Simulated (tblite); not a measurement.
Settings test, tblite on MgS

Simulated with tblite 0.8.0. This is a test of settings. The cell began as a database structure and was relaxed with r2SCAN in plane waves (unnamed code). All runs are without spin polarisation.

The symmetry is F-43m (No. 216, cubic); a = 5.662 Å in the conventional setting, 22.69 Å³ an atom. Mg is surrounded by 4 S at 2.45 Å; S is surrounded by 4 Mg at 2.45 Å.

The base run uses GFN2-xTB on a cluster of 64 atoms.

```python
import json
from ase import Atoms
from ase.build import make_supercell
from ase.units import Bohr, GPa, Hartree
from tblite.interface import Calculator

atoms = Atoms(['Mg', 'S'],
              cell=[[0.0, 2.83087477, 2.83087477], [2.83087477, 0.0, 2.83087477], [2.83087477, 2.83087477, 0.0]],
              scaled_positions=[[0.0, 0.0, 0.0], [0.75, 0.75, 0.75]],
              pbc=True)
cluster = make_supercell(atoms, [[-2, 2, 2], [-2, -2, 2], [2, -2, 2]])
calc = Calculator('GFN2-xTB', cluster.numbers, cluster.positions / Bohr, lattice=cluster.cell[:] / Bohr, periodic=cluster.pbc)
calc.set('temperature', 0.02 / Hartree)
calc.set('max-iter', 150)
res = calc.singlepoint()
levels = res.get('orbital-energies') * Hartree
nv = round(res.get('orbital-occupations').sum() / 2)
cells = len(cluster) // len(atoms)
out = {'energy_per_cell': res.get('energy') * Hartree / cells, 'homo': levels[nv - 1], 'lumo': levels[nv],
       'stress': (-res.get('virial') * Hartree / cluster.get_volume() / GPa).tolist(), 'charges': res.get('charges')[:len(atoms)].tolist(), 'electrons': 2 * nv / cells}
json.dump(out, open('results.json', 'w'))
for key, value in out.items():
    print(key, value)
```

Command: `python run.py`. It took 5.7 s on 1 thread of Arm Neoverse V2 (shared host), peak memory 0.14 GiB.

It converged with a gap of 0.71 eV and a pressure of -1.00 GPa (positive in compression). xTB was fitted to molecules, so gaps, charges and pressures of solids can be far off.

Each further run moved one setting: mixer-damping (damping of the charge mixer); temperature (electronic temperature in eV); charge (charge of the whole cluster); cluster (size of the cluster in conventional cells). Changes are from the base run, which isn't itself converged in every setting; energies of another Hamiltonian, functional, basis or charge aren't compared, and those at a high electronic temperature are mostly its entropy term.

```csv
setting,how it ended,gap change (eV),energy change (meV/atom),pressure change (GPa),time (s)
mixer-damping = 0.7,converged,0.00,0.0,0.00,5.5
mixer-damping = 0.1,converged,0.00,0.0,0.00,5.8
temperature = 0.001,converged,0.00,0.0,0.00,5.7
charge = -2.0 (poor on purpose),converged,–,–,–,5.6
cluster = 1x1x1 (poor on purpose),not converged,–,–,–,1.2
```

mixer-damping = 0.7 changes nothing that matters here. mixer-damping = 0.1 changes nothing that matters here. temperature = 0.001 changes nothing that matters here. With cluster = 1x1x1 the cycle ended unconverged.

The end of the log, shortened, for cluster = 1x1x1:

```
    142     -15.45961391065   3.3662333E-03   3.5750514E-02
    143     -15.47689102200  -1.7277111E-02   1.3587598E-02
    144     -15.46887196952   8.0190525E-03   2.6129549E-02
    145     -15.47430950933  -5.4375398E-03   1.8615148E-02
    146     -15.46708563915   7.2238702E-03   2.8183428E-02
    147     -15.47818540951  -1.1099770E-02   1.0311735E-02
    148     -15.47443995597   3.7454535E-03   1.8450533E-02
    149     -15.47964656403  -5.2066081E-03   4.4235706E-03
    150     -15.47984179363  -1.9522960E-04   2.6760362E-03
------------------------------------------------------------
 total:                                   0.733 sec
tblite.exceptions.TBLiteRuntimeError: SCF not converged in 150 cycles
```
